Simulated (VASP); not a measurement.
# HgSe: single point with PBE+D3(BJ)

Crystal: HgSe.

```
Hg Se
1.0
     0.00000    2.81747    2.99175
     2.81747    0.00000    2.99175
     2.81747    2.81747    0.00000
Hg Se
1 1
Direct
  0.00000 0.00000 0.00000
  0.50000 0.50000 0.50000
```

Measurements of this composition are mostly on another form, of space group No. 216.

The cell isn't the ideal one: strain -0.030 along x and y, +0.030 along z, atoms carried along.

```yaml
Program: VASP 6.6.1
Task: single point
Functional: PBE
Dispersion: D3(BJ)
Potentials_or_basis: VASP PAW PBE potentials, release 64 (Hg, Se)
Cutoff: 520 eV
k_mesh: 14 × 14 × 14
Occupations: gaussian, width 0.15 eV
Spin: no spin polarisation
```

* Pressure: -0.6 GPa
* Band gap on the k mesh: none (metal or under the smearing width)
* Dispersion energy per atom: -0.406 eV

Stress tensor (GPa, compression positive):
```
 0.15  0.00  0.00
 0.00  0.15  0.00
 0.00  0.00 -2.01
```

Levels at points of the mesh, in eV from the Fermi level:
```
           k point  band 5  band 6  band 7  band 8  band 9  band 10  band 11  band 12  band 13  band 14
(0.00, 0.00, 0.00)   -6.37   -6.37   -1.29   -1.16   -1.16    -0.79     8.83     9.07     9.31     9.31
(0.50, 0.00, 0.00)   -6.15   -6.15   -5.15    0.00    0.39     2.80     4.61     4.92     5.40    11.49
(0.50, 0.50, 0.00)   -6.05   -5.61   -4.31   -2.31   -2.31    -1.95     6.38     9.04    10.39    10.39
(0.50, 0.00, 0.50)   -6.07   -5.55   -4.41   -2.76   -2.22    -2.16     6.05     9.35     9.55    10.79
```

It took 52 s on 1 thread of Intel(R) Xeon(R) 6975P-C (Granite Rapids) (shared host), peak memory 0.34 GiB.

Caveat: pairwise dispersion overbinds metals, which lowers pressure and volume. Spin-orbit coupling is left out, which matters for the levels of Hg.
